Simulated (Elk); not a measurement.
# Calculation log, CaSi₂ (P-3m1) (ground state)

Method: PBEsol, all-electron APW+lo in Elk 11.2.3 with local patches, scalar-relativistic.

The structure is one entry of a database and needn't be the stable phase.

The species files are Elk's own with the sphere radii set to Ca 2.32, Si 2.13 bohr, and with local orbitals added for empty shells (Ca d, Si d).

Launched as:

```sh
OMP_NUM_THREADS=2 elk
```

Input file:

```
tasks
  0

xctype
  22

rgkmax
  7.5

gmaxvr
  14.0

lmaxapw
  9

lmaxo
  4

lmaxi
  2

nrmtscf
  1.5

lradstp
  4

nempty
  5

epspot
  1e-06

epsengy
  0.0001

maxscl
  150

swidth
  0.001

sppath
  './'

avec
  7.27544557983 0.00000000000 0.00000000000
  -3.63772278992 6.30072069598 0.00000000000
  0.00000000000 0.00000000000 9.82657584805

atoms
  2
  'Ca.in'
  1
  0.000000000000 0.000000000000 0.000000000000   0.000 0.000 0.000
  'Si.in'
  2
  0.333333333333 0.666666666667 0.400000000000   0.000 0.000 0.000
  0.666666666667 0.333333333333 0.600000000000   0.000 0.000 0.000

ngridk
  6 6 4
```

The program printed:

```
| Elk code version 11.2.3 |

All units are atomic (Hartree, Bohr, etc.)

| Ground-state run starting from atomic densities |

Lattice vectors :
   7.275445580       0.000000000       0.000000000
  -3.637722790       6.300720696       0.000000000
   0.000000000       0.000000000       9.826575848

Reciprocal lattice vectors :
  0.8636151887      0.4986084617      -0.000000000
   0.000000000      0.9972169233       0.000000000
   0.000000000      -0.000000000      0.6394073993

Unit cell volume      :    450.4556468
Brillouin zone volume :   0.5506651215

Muffin-tin inner radius fraction :   0.1000000000E-01

Nuclei treated as point charges

Species : 1 (Ca)
 parameters loaded from : Ca.in
 name : calcium
 nuclear charge    :   -20.00000000
 electronic charge :    20.00000000
 atomic mass :    73057.72475
 muffin-tin radius :    2.320000000
 number of radial points in muffin-tin :    749
 inner part over the whole radius :   0.9401919182E-02
 number on inner part of muffin-tin    :    529
 approximate nuclear radius :   0.6614485811E-04
 number of mesh points to nuclear radius :    256
 atomic positions (lattice), magnetic fields (Cartesian) :
[... 126 lines left out ...]

[... loops left out ...]

| Loop number : 14 |

Energies :
 Fermi                       :     0.21982770927498
 sum of occupied eigenvalues :     -711.53056788082
 electron kinetic            :      1265.0552682402
 core electron kinetic       :      1209.4848491852
 Coulomb                     :     -2447.7098394387
 Coulomb potential           :     -1877.4045551594
 nuclear-nuclear             :     -208.19893126867
 electron-nuclear            :     -2606.0224782306
 Hartree                     :      366.51157006057
 Madelung                    :     -1509.0075618589
 xc potential                :     -99.181280961606
 exchange                    :     -73.744494193763
 correlation                 :     -2.2102322217935
 electron entropic           :    -0.62588932688455E-04
 total energy                :     -1258.6093602029

Density of states at Fermi energy :    20.28677224
 (states/Hartree/unit cell)

Estimated indirect band gap :   0.1145713442E-01
 from k-point 4 to k-point 11
Estimated direct band gap   :   0.3248233841E-01
 at k-point 4

Charges :
 core                        :    30.00000000
 valence                     :    18.00000000
 interstitial                :    5.866070110
 muffin-tins (core leakage)
  species : 1 (Ca)
   atom 1                    :    18.08375428     ( -0.6991249144E-06)
  species : 2 (Si)
   atom 1                    :    12.02508781     (  0.1925251845E-02)
   atom 2                    :    12.02508781     (  0.1925251845E-02)
 total in muffin-tins        :    42.13392989
 total calculated charge     :    47.99575099
 total charge                :    48.00000000
 error                       :   0.4249012485E-02

| Self-consistent loop stopped |

Warning : core states of species 2 leak from the muffin-tin :   0.1925251845E-02

Wrote STATE.OUT
```

Self-consistency was reached.

Known limits: coarse k mesh; basis or tolerance not converged; settings unsound, results are not properties of the crystal.

Cost: 6.2 s on 2 threads of AMD EPYC 9R45 96-Core Processor (Zen 5), on a shared host, peak memory 0.07 GiB.
